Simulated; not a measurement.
MnI2:

```xyz
3
Lattice="4.1600 0.0000 0.0000 -2.0800 3.6027 0.0000 0.0000 0.0000 6.8200" Properties=species:S:1:pos:R:3 pbc="T T T"
I     2.0800    1.2009    5.1150
I     0.0000    2.4018    1.7050
Mn    0.0000    0.0000    0.0000
```

Base run:

```yaml
Program: an electronic-structure code
Functional: r2SCAN
Potentials_or_basis: all-electron LAPW, scalar-relativistic
Cutoff: 190 eV (chosen from the basis error)
Basis_error_allowed: 0.002 eV/atom
k_mesh: 7 × 7 × 4
Occupations: fermi-dirac, width 0.05 eV
Spin: collinear spin, ferromagnetic start
Starting_moments: "[0.0, 0.0, 4.0] μB"
```

Its results: band gap on the k mesh 2.14 eV, indirect (least direct gap 2.29 eV); pressure -0.6 GPa; net moment 5.00 μB per cell; site moments I +0.09; Mn +4.67 μB; largest force 0.361 eV/Å.

Q: The run is repeated on the same cell with these changes: functional from r2SCAN to LDA. What comes out?

A: Band gap on the k mesh 0.89 eV, indirect (least direct gap 1.03 eV); pressure -4.0 GPa; net moment 5.00 μB per cell; site moments I +0.13; Mn +4.53 μB; largest force 0.657 eV/Å.

r2SCAN gives the wider gap, since meta-GGAs in the generalised Kohn-Sham scheme recover part of the derivative discontinuity.

Caveats: spin-orbit coupling is left out, which moves the levels of the heavy elements; the cell's inner coordinates are idealised or old, which leaves forces on the atoms.

Wall-clock times with 3 atoms in the input: LDA band structure, 9.6 s; r2SCAN band structure, 13 s. They ran on 4 threads of Intel Xeon 6975P-C (Granite Rapids). Launch command: `dft run input.yaml --threads 4 --pin off --max-ram 12288MiB --backend cpu --events-out ev --progress --plain --runs-dir out`. Each time covers all that its run computed. The hosts were shared, and the program was a development build.
